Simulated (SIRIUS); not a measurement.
**CuO (Tenorite): single point with PBEsol**

The system is CuO (Tenorite).

```
CELL_PARAMETERS angstrom
2.34465 -1.71340 0.00000
2.34465 1.71340 0.00000
-0.86055 0.00000 5.05944
ATOMIC_POSITIONS crystal
Cu 0.49680 0.00320 0.50000
Cu 0.00320 0.49680 0.00000
O 0.40560 0.57140 0.75370
O 0.57140 0.40560 0.25370
```

* Program: SIRIUS 7.12.0
* Task: single point
* Functional: PBEsol
* Potentials or basis: all-electron FP-LAPW
* Cutoff: 365 eV
* Basis: apw+lo standard
* k mesh: 10 × 10 × 5
* Occupations: fermi-dirac, width 0.05 eV
* Spin: no spin polarisation

| Quantity | Value |
| --- | --- |
| Largest force | 0.755 eV/Å |
| Band gap on the k mesh | none (metal or under the smearing width) |
| All electrons inside the program's atomic spheres | Cu 27.50; O 6.39 (radii Cu 2.08, O 1.39 bohr) |

Forces in eV/Å, atoms in the order of the input:
```
Cu  -0.594 -0.318  0.226
Cu  -0.594  0.318  0.226
O    0.597 -0.403 -0.228
O    0.597  0.403 -0.228
```

Levels at points of the mesh, in eV from the Fermi level:
| k point | band 23 | band 24 | band 25 | band 26 | band 27 | band 28 |
| --- | --- | --- | --- | --- | --- | --- |
| (0.00, 0.00, 0.00) | -2.11 | -1.62 | 0.22 | 0.92 | 1.62 | 5.87 |
| (0.50, 0.00, 0.00) | -1.48 | -1.38 | -0.04 | 0.29 | 4.75 | 6.16 |
| (0.50, 0.50, 0.00) | -1.66 | -1.19 | -0.63 | 1.07 | 3.21 | 6.91 |

Wall time 24 min on 1 thread of Arm Neoverse V2, on a shared host, peak memory 2.2 GiB.

Caveat: the run has no spin polarisation; semilocal functionals often make such compounds metallic where correlation or magnetic order opens a gap, which also shifts bond lengths. With open d or f shells a metallic result of PBEsol can be an artefact of self-interaction; +U or a hybrid may open a gap.
